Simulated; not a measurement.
# SiO2: stress in a strained cell, part 2 of 2

Aim: deform SiO2 (equal xy, yz and zx engineering shear strains of +3 %) and compute stress, forces and field gradients with LAPW, PAW and all-electron datasets made for the crystal.

DFT PBEsol; a database cell (COD). «Crystal datasets» are all-electron PAW datasets made for this crystal.

### Step 5. All-electron PAW on datasets made for the crystal

File input.yaml:

```yaml
crystal:
  lattice:
    - [4.1801, 0.0627015, 0.0627015]
    - [0.0627015, 4.1801, 0.0627015]
    - [0.040017, 0.040017, 2.6678]
  atoms:
    - { symbol: Si, position: [0.0, 0.0, 0.0] }
    - { symbol: Si, position: [0.5, 0.5, 0.5] }
    - { symbol: O, position: [0.3067, 0.3067, 0.0] }
    - { symbol: O, position: [0.1933, 0.8067, 0.5] }
    - { symbol: O, position: [0.6933, 0.6933, 0.0] }
    - { symbol: O, position: [0.8067, 0.1933, 0.5] }
kpoints:
  mp_grid: { grid: [6, 6, 9] }
scf:
  occupations: { method: fermi_dirac, width: 0.03 }
hamiltonian:
  xc: pbesol
  pseudopotentials: { kind: all_electron, datasets: crystal }
output:
  forces: true
  stress: true
  eigenvalues: true
  efg: { contact_densities: true }
```

The run is started by

```
> dft run input.yaml --threads 2 --pin off --max-ram 8192MiB --backend cpu --events-out ev --progress --plain --runs-dir out
```

The program printed:

```text
hamiltonian.pseudopotentials.datasets: crystal makes datasets for this crystal and solves the spheres of its atoms anew in each pass: cutoff 560.0 eV, the density's 2800.0 eV; for an error of 0.50 meV an atom under PBE, 3.0 meV for the cell; an energy difference from a run of another recipe may be off by several times the error for the cell, under r2SCAN by more, where some 0.1 meV an atom stays at smaller errors; O in spheres of 0.910 Å, 6 of its electrons in bands; Si in spheres of 0.815 Å, 4 of its electrons in bands, 8 on its site; only band paths and densities of states list, in semicore columns, the levels of the semicore shells that are solved separately: 2s of Si, 2p of Si
Engine: dft
Pseudopotentials: kind: all_electron
Pseudopotential: Si, paw, valence charge 12, recommended cutoff 560 eV (normal), Koelling and Harmon's equation, gaussian nucleus
Pseudopotential: O, paw, valence charge 6, recommended cutoff 560 eV (normal), Koelling and Harmon's equation, gaussian nucleus
Functional definition: PBEsol
  exchange = pbesol_x
  correlation = pbesol_c
Crystal: 6 atoms, lattice volume = 46.584 Å³
Basis set: ecut = 560 eV, 1407 PW (Γ), exchange–correlation on 80×80×48 points (8 copies of the dense FFT grid, shifted against one another)
Bands: 22, of which v1, the nominal top of the filled ones, is band 16 counted from 1 (15 counted from 0)
Symmetry: 4 space group operations
Space group: C2/m (ITA 12), of the structure as read, at distance tolerance 3.6e-5 Å
k-points: 97 of 324
Non-local potential: Si, projectors of the file, l = 0: 1, l = 1: 1
Non-local potential: O, projectors of the file, l = 0: 1, l = 1: 2
PAW form: soft (Blöchl's): semilocal exchange-correlation on the pseudo side does not see the compensation charge
PAW one-centre angular grid: Si, 110 points (default); XC on its mesh's 1827 points in the sphere
PAW one-centre angular grid: O, 110 points (default); XC on its mesh's 1913 points in the sphere
Initial density: superposition of atomic densities (neutral atoms: chi_scale 0, normalization atom)
Initial wavefunctions: pseudopotential atomic-orbital guess
Functional: x = pbesol(κ = 0.804, μ = 0.12345679012345678), c = pbesol(β = 0.046)
iter 1 solved again at ethr=4.36e-2 eV; its pass at ethr=1.00e-1 eV (dr2=1.39e1 eV) is discarded
SCF iter   1: F=—  HF=-23933.345770 eV  |F-HF|=—  |Δ(HF+E_count)|=         —  Δρ=1.88e-1  dr2=1.32e1  ethr=4.36e-2  ⟨swp⟩=2.7  Hψ=12303  notcnv=0
preconditioner: auto → none  [insulator: Δε(μ)=7.059 eV  Ē_g=19.847 eV  σ=0.030 eV  W_gap=1.00  n_scr=10 (ndim 8)  ℏωp=30.8 eV  f_vac=0.000  D(μ)=0.00/eV (n_scr^D=0)  ε∞_Penn≈3.4]
iter 2 solved again at ethr=3.04e-3 eV; its pass at ethr=4.12e-2 eV (dr2=9.72e-1 eV) is discarded
SCF iter   2: F=—  HF=-23929.703248 eV  |F-HF|=—  |Δ(HF+E_count)|=    3.64e0  Δρ=7.51e-2  dr2=1.02e0  ethr=3.04e-3  ⟨swp⟩=3.7  Hψ=10833  notcnv=0  defer=50
SCF iter   3: F=—  HF=-23929.435480 eV  |F-HF|=—  |Δ(HF+E_count)|=   2.68e-1  Δρ=2.22e-2  dr2=9.43e-2  ethr=3.04e-3  ⟨swp⟩=3.2  Hψ=5786  notcnv=0  defer=7
SCF iter   4: F=—  HF=-23929.457720 eV  |F-HF|=—  |Δ(HF+E_count)|=   2.22e-2  Δρ=6.14e-3  dr2=1.21e-2  ethr=2.95e-4  ⟨swp⟩=3.0  Hψ=4398  notcnv=0  defer=46
SCF iter   5: F=—  HF=-23929.456129 eV  |F-HF|=—  |Δ(HF+E_count)|=   1.59e-3  Δρ=1.06e-3  dr2=3.80e-4  ethr=3.78e-5  ⟨swp⟩=3.9  Hψ=5999  notcnv=0  defer=44
SCF iter   6: F=—  HF=-23929.457135 eV  |F-HF|=—  |Δ(HF+E_count)|=   1.01e-3  Δρ=2.70e-4  dr2=1.00e-5  ethr=1.19e-6  ⟨swp⟩=3.3  Hψ=6078  notcnv=0  defer=23
SCF iter   7: F=—  HF=-23929.457138 eV  |F-HF|=—  |Δ(HF+E_count)|=   3.11e-6  Δρ=1.00e-4  dr2=1.44e-6  ethr=3.14e-8  ⟨swp⟩=3.1  Hψ=4679  notcnv=0  defer=14
SCF iter   8: F=—  HF=-23929.457139 eV  |F-HF|=—  |Δ(HF+E_count)|=   1.04e-6  Δρ=2.74e-5  dr2=5.94e-7  ethr=4.50e-9  ⟨swp⟩=3.1  Hψ=4890  notcnv=0  defer=9
SCF iter   9: F=-23929.457139 eV  HF=-23929.457139 eV  |F-HF|=1.11e-9  |Δ(HF+E_count)|=   1.53e-7  Δρ=4.31e-6  dr2=1.70e-9  ethr=1.86e-9  ⟨swp⟩=3.1  Hψ=4634  notcnv=0  defer=5
SCF 1 converged in 9 iterations: F = -23929.457139 eV  dr2 = 1.70e-9
  Residual-converged pass: ⟨swp⟩=3.1  Hψ=5173  notcnv=0  max |occ|·‖R‖ = 6.5e-6 eV (tolerance 6.7e-6 eV)  dr2=1.66e-9  dr2_onsite=2.23e-9  max |Δocc| = 0.0e0
SCF converged after 9 iterations
Free energy (F): -23929.457139 eV
Harris-Foulkes:  -23929.457139 eV  (|F-HF|=1.11e-9)
Internal energy: -23929.457139 eV  (E = F + TS)
E sigma→0 (E₀):  -23929.457139 eV
Past the cutoff: the bands carry plane waves up to 1.75 times it, of which those up to 1.5 times it add -0.000092 eV an atom, each by itself; the spheres take 0.000065 eV an atom off the energy for waves past 1.75 times it
By the cutoff:   a pressure is off by up to 0.006 GPa (1.2 times the spheres' own share and the shells' term, over an atom's volume, and 0.004 GPa: a bound that held against runs at twice the plane waves)
Past the cutoffs: a stress includes 0.0022 GPa for waves and charges beyond them, in addition to the slope of what the spheres take
In the spheres:  the bands' charges fall short by 9.0e-8 e at most (sound up to 1e-3), those of shells solved beside the bands by 1.6e-7 e (sound up to 5e-4)
Fermi energy:    14.377502 eV
--- Per-component energies (eV) ---
  The terms above E_closure are by the made datasets' own strengths, without shells solved beside the bands.
--- Forces (eV/Å), atoms counted from 1 ---
  atom   1  Si     0.00000000     0.00000000     0.00000000
  atom   2  Si    -0.00000000     0.00000000     0.00000000
  atom   3  O     -0.10314446    -0.10314446     0.17813011
  atom   4  O      0.19762564    -0.19762564    -0.00000000
  atom   5  O      0.10314446     0.10314446    -0.17813011
  atom   6  O     -0.19762564     0.19762564     0.00000000
  max |Σ_I F_I| component: 2.78e-17 eV/Å
--- Stress (GPa, compression-positive) ---
        4.710277      -9.193569      -7.367999
       -9.193569       4.710277      -7.367999
       -7.367999      -7.367999       5.102630
  P = ⅓ Tr σ = 4.8411 GPa (48.411 kbar)
  It holds what live shells' own plane waves past their cutoff add
--- PAW observables at the nuclei: V_zz in 10²¹ V/m², potentials from the cell's mean, atoms counted from 1 ---
  atom   1  Si V_zz =    +2.716247   η = 0.4341   by run symmetry: allowed
            electrostatic potential = -1359.880269 V   contact ρ = 12759.229067 e/Å³
  atom   2  Si V_zz =    -2.635871   η = 0.1026   by run symmetry: allowed
            electrostatic potential = -1360.075617 V   contact ρ = 12759.258711 e/Å³
  atom   3  O  V_zz =   -10.677986   η = 0.2287   by run symmetry: allowed
            electrostatic potential = -625.145734 V   contact ρ = 2141.004067 e/Å³
  atom   4  O  V_zz =   -10.445296   η = 0.0490   by run symmetry: allowed
            electrostatic potential = -624.931640 V   contact ρ = 2140.835786 e/Å³
  atom   5  O  V_zz =   -10.677986   η = 0.2287   by run symmetry: allowed
            electrostatic potential = -625.145734 V   contact ρ = 2141.004067 e/Å³
  atom   6  O  V_zz =   -10.445296   η = 0.0490   by run symmetry: allowed
            electrostatic potential = -624.931640 V   contact ρ = 2140.835786 e/Å³
--- Band table (eV; the first three rows and the last of 97) ---
  k-point 0: bands = ["-10.9586", "-7.4437", "-7.0393", "-7.0315", "0.7295", "5.0338", "5.2365", "5.2747", "6.1836", "6.4695", "8.2013", "8.6997", "9.0787", "10.6800", "10.8253", "11.6234", "17.1311", "18.1906", "19.9111", "19.9282"]
  k-point 1: bands = ["-10.7931", "-7.3588", "-7.0164", "-6.9478", "0.7893", "5.1635", "5.3647", "5.4603", "5.7246", "6.2393", "7.6429", "8.1348", "8.4989", "10.5451", "10.7143", "11.4734", "17.7498", "19.0746", "20.5786", "20.6586"]
  k-point 2: bands = ["-10.3136", "-7.1322", "-7.0167", "-6.7255", "0.9229", "4.8282", "5.4130", "5.6310", "5.7283", "5.9943", "6.4350", "6.9107", "7.4452", "10.1267", "10.3574", "10.9992", "18.8684", "20.9392", "21.4156", "22.3289"]
  k-point 96: bands = ["-8.2148", "-7.6396", "-6.8628", "-6.5000", "0.8252", "0.9199", "3.3499", "3.5509", "6.9768", "6.9980", "7.0477", "7.2351", "9.6265", "9.8048", "10.0715", "10.2559", "18.6124", "19.0356", "22.1970", "22.6271"]
```

Wall time 22 s (2 threads of Arm Neoverse V2, shared host); peak memory 1.1 GiB.

In short: pressure 4.84 GPa; gap on the k mesh 5.51 eV; largest force 0.279 eV/Å; Vzz Si1 2.72 (η = 0.43), Si2 -2.64 (η = 0.10), O3 -10.68 (η = 0.23), O4 -10.45 (η = 0.05) (10²¹ V/m²).

### Step 6. Stress and forces compared

Stress (GPa, compression positive):

| method | xx | yy | zz | yz | xz | xy |
| --- | --- | --- | --- | --- | --- | --- |
| LAPW | 4.71 | 4.71 | 5.10 | -7.37 | -7.37 | -9.19 |
| PAW | 4.73 | 4.73 | 5.13 | -7.38 | -7.38 | -9.21 |
| crystal datasets | 4.71 | 4.71 | 5.10 | -7.37 | -7.37 | -9.19 |

Forces (eV/Å):

| atom | LAPW x | LAPW y | LAPW z | PAW x | PAW y | PAW z | crystal datasets x | crystal datasets y | crystal datasets z |
| --- | --- | --- | --- | --- | --- | --- | --- | --- | --- |
| Si1 | 0.000 | 0.000 | 0.000 | 0.000 | 0.000 | 0.000 | 0.000 | 0.000 | 0.000 |
| Si2 | 0.000 | 0.000 | 0.000 | 0.000 | 0.000 | 0.000 | 0.000 | 0.000 | 0.000 |
| O3 | -0.103 | -0.103 | 0.178 | -0.107 | -0.107 | 0.182 | -0.103 | -0.103 | 0.178 |
| O4 | 0.197 | -0.197 | 0.000 | 0.202 | -0.202 | 0.000 | 0.198 | -0.198 | 0.000 |
| O5 | 0.103 | 0.103 | -0.178 | 0.107 | 0.107 | -0.182 | 0.103 | 0.103 | -0.178 |
| O6 | -0.197 | 0.197 | 0.000 | -0.202 | 0.202 | 0.000 | -0.198 | 0.198 | 0.000 |

```
          method  pressure (GPa)  gap on the k mesh (eV)  largest force (eV/Å)  Vzz Si1 (10²¹ V/m²)  Vzz Si2 (10²¹ V/m²)  Vzz O3 (10²¹ V/m²)  SCF cycles, all passes
            LAPW            4.84                    5.51                 0.279                    –                    –                   –                       8
             PAW            4.87                    5.49                 0.286                 2.78                -2.69              -10.94                       6
crystal datasets            4.84                    5.51                 0.279                 2.72                -2.64              -10.68                       9
```

### Step 7. Outcome

The summary covers parts 1 to 2.

| quantity | value |
| --- | --- |
| pressure | LAPW 4.84, PAW 4.87, crystal datasets 4.84 GPa |
| largest shear or deviatoric stress (LAPW) | 9.19 GPa |

**Reading.** The largest part of the stress beyond the pressure is 9.19 GPa in size, in the xy component; the atoms are carried along and not relaxed. No run of the undeformed cell stands beside it, so the pressure holds what the given cell had before the change. PAW: stress within 0.03 GPa of LAPW, forces within 5 meV/Å. Crystal datasets: stress within 0.01 GPa of LAPW, forces within 1 meV/Å.
